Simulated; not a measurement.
# Calculated quadrupolar parameters for NaMgH4SO6F

The cell is a computed structure from the Materials Project (it need not be an observed phase), taken as it stands.

```
Na Mg H S O F
1.0
     5.75266    0.00000    0.00000
     0.00000    7.26466    0.00000
    -2.77669    0.00000    6.72153
Na Mg H S O F
2 2 8 2 12 2
Direct
  0.36462 0.25000 0.80102
  0.63538 0.75000 0.19898
  0.00000 0.00000 0.00000
  0.00000 0.50000 0.00000
  0.57121 0.56835 0.69873
  0.57121 0.93165 0.69873
  0.70537 0.09539 0.63339
  0.70537 0.40461 0.63339
  0.29463 0.59539 0.36661
  0.29463 0.90461 0.36661
  0.42879 0.06835 0.30127
  0.42879 0.43165 0.30127
  0.14542 0.75000 0.69100
  0.85458 0.25000 0.30900
  0.19700 0.58275 0.82122
  0.19700 0.91725 0.82122
  0.67163 0.04540 0.74683
  0.67163 0.45460 0.74683
  0.33609 0.75000 0.59193
  0.11064 0.25000 0.45931
  0.88936 0.75000 0.54069
  0.66391 0.25000 0.40807
  0.32837 0.95460 0.25317
  0.32837 0.54540 0.25317
  0.80300 0.08275 0.17878
  0.80300 0.41725 0.17878
  0.11777 0.25000 0.97877
  0.88223 0.75000 0.02123
```

Atom numbers follow the list; atoms alike are taken as one site, whose name carries the number of the first.

The numbers come from a DFT calculation (r2SCAN, plane waves and PAW, scalar-relativistic, 500 eV cutoff, Γ-centred 4×3×3 k-points, Fermi–Dirac smearing 0.02 eV).

C_Q = eQV_zz/h, which is 24.18 MHz for Q = 1 b and V_zz = 10²¹ V/m²; η = (V_xx − V_yy)/V_zz. Directions are in the Cartesian axes of the cell vectors above, for the atom listed; none is given where the gradient is under 0.02 or η is above 0.95.

Question: Which values are expected at the nuclei?

Answer: 

```
site  first atom                                                          first shell  V_zz (10²¹ V/m²)     η  direction of V_zz (x, y, z)
  Na           1                                    1 F at 2.26 Å, 5 O at 2.35–2.63 Å             -0.95  0.32              0.91 0.00 -0.42
  Mg           3                                    2 F at 1.96 Å, 4 O at 2.10–2.11 Å             -0.87  0.69              0.38 0.92 -0.05
  H5           5                                    1 O at 0.99 Å; also 1 O at 1.84 Å              3.11  0.14             -0.45 0.84 -0.31
  H7           7                                    1 O at 0.99 Å; also 1 O at 1.92 Å              3.37  0.13             -0.53 -0.37 0.76
   S          13                                                   4 O at 1.46–1.53 Å             -1.96  0.36               0.59 0.00 0.81
 O15          15  1 S at 1.50 Å, 1 Mg at 2.11 Å, angle 127°; also 2 Na at 2.63–3.18 Å             14.27  0.14              0.07 0.80 -0.60
 O17          17                   2 H at 0.99 Å, 1 Mg at 2.10 Å; also 1 Na at 2.45 Å            -13.74  0.82              0.80 -0.57 0.21
 O19          19                               1 S at 1.53 Å; also 4 H at 1.84–1.92 Å             14.07  0.03              0.90 0.00 -0.44
 O20          20                                   1 S at 1.46 Å; also 1 Na at 2.35 Å             13.42  0.05               0.72 0.00 0.70
   F          27    2 Mg at 1.96 Å, 1 Na at 2.26 Å; also 2 H at 2.69 Å, 1 S at 3.29 Å              3.46  0.58               0.00 1.00 0.00
```

At H5 and H7 V_zz points along its bond to O (within 1°) in each case. At O19 and O20 V_zz points along its bond to S (within 1°) in each case. At Na V_zz points along its shortest bond, to F (within 8°).

The largest force is 0.6 eV/Å, so the atoms aren't at the calculated equilibrium and relaxing them would move these values. The lattice is static: at room temperature water may turn and average the couplings of its hydrogen.

The run took 73 s of wall time (73 s of CPU time) and 1.2 GiB at its peak, on 1 thread of Arm Neoverse V2 (aarch64; 8 cores open to the job, memory cap 2.5 GiB, no GPU), a shared host with a load of 0.5 a core.
